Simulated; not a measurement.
# TaNbAg₂O₆ (P4/mmm), zone-centre modes

Method: DFT PBEsol, scalar-relativistic, plane waves, PAW. Settings: plane waves to 420 eV, k-mesh 8×8×4 (Γ-centred), Gaussian smearing 0.05 eV. Spin–orbit coupling is left out, which can shift energies with elements as heavy as these. No spin polarisation.

The undisturbed cell (relaxed at this level; it needn't be the usual structure):

```yaml
crystal:
  lattice:
    - [3.95060, 0.00000, 0.00000]
    - [0.00000, 3.95060, 0.00000]
    - [0.00000, 0.00000, 7.90175]
  atoms:
    - { symbol: Ta, position: [0.50000, 0.50000, 0.50000] }
    - { symbol: Nb, position: [0.50000, 0.50000, 0.00000] }
    - { symbol: Ag, position: [0.00000, 0.00000, 0.75170] }
    - { symbol: Ag, position: [0.00000, 0.00000, 0.24830] }
    - { symbol: O, position: [0.50000, 0.00000, 0.00000] }
    - { symbol: O, position: [0.50000, 0.00000, 0.50000] }
    - { symbol: O, position: [0.50000, 0.50000, 0.75019] }
    - { symbol: O, position: [0.50000, 0.50000, 0.24981] }
    - { symbol: O, position: [0.00000, 0.50000, 0.00000] }
    - { symbol: O, position: [0.00000, 0.50000, 0.50000] }
```

Harmonic modes by finite displacements of 0.02 Å, without the LO–TO term.

(1) At this geometry, is the structure stable against these modes?

(2) List the wavenumbers in cm⁻¹.

Results:

(1) No: 3 modes are unstable, the strongest at 152i cm⁻¹.

(2) 152i, 152i, 115i, 0, 0, 0, 25, 25, 43, 43, 54, 54, 56, 75, 77, 77, 119, 122, 122, 155, 217, 263, 263, 392, 492, 492, 528, 549, 549, 844.

Cost: 1 run of about 9.5 core-minutes, on Arm Neoverse V1 (shared hosts).